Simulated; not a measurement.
# ZrO2: equation of state with PBE

ZrO2:

```
Zr O
1.0
     7.66609    0.00000    0.00000
     0.00000    3.44779    0.00000
     0.00000    0.00000    5.42584
Zr O
4 8
Cartesian
  1.2999 2.5858 4.6448
  5.1330 2.5858 3.4940
  2.5331 0.8619 1.9318
  6.3662 0.8619 0.7811
  6.8230 2.5858 4.8374
  4.9321 0.8619 4.7153
  1.0990 0.8619 3.4234
  2.9899 2.5858 3.3013
  4.6762 0.8619 2.1245
  6.5671 2.5858 2.0024
  2.7340 2.5858 0.7105
  0.8431 0.8619 0.5884
```

Measurements of this composition are mostly on another form, of space group No. 14.

| Item | Value |
| --- | --- |
| Program | unnamed code |
| Task | equation of state |
| Functional | PBE |
| Potentials or basis | built-in PAW |
| Cutoff | 420 eV |
| Density cutoff | 1680 eV |
| k mesh | 4 × 8 × 5 |
| Occupations | fermi-dirac, width 0.05 eV |
| Spin | no spin polarisation |

```json
{
 "Equilibrium volume": "12.13 Å³/atom",
 "Bulk modulus at fixed shape and positions": "216 GPa",
 "Pressure derivative of the bulk modulus": "4.2"
}
```

Energy against volume, from the lowest point:
| volume (Å³/atom) | energy (meV/atom) |
| --- | --- |
| 11.234 | 50.86 |
| 11.473 | 26.28 |
| 11.712 | 10.15 |
| 11.951 | 1.64 |
| 12.190 | 0.00 |
| 12.429 | 4.55 |
| 12.668 | 14.72 |

All runs of the series together: 44 s on 4 threads of Arm Neoverse V2 (shared host).

Caveat: the cell was scaled at fixed shape and fractional positions, which overstates the stiffness of a crystal with free parameters, most of all of layers and chains.
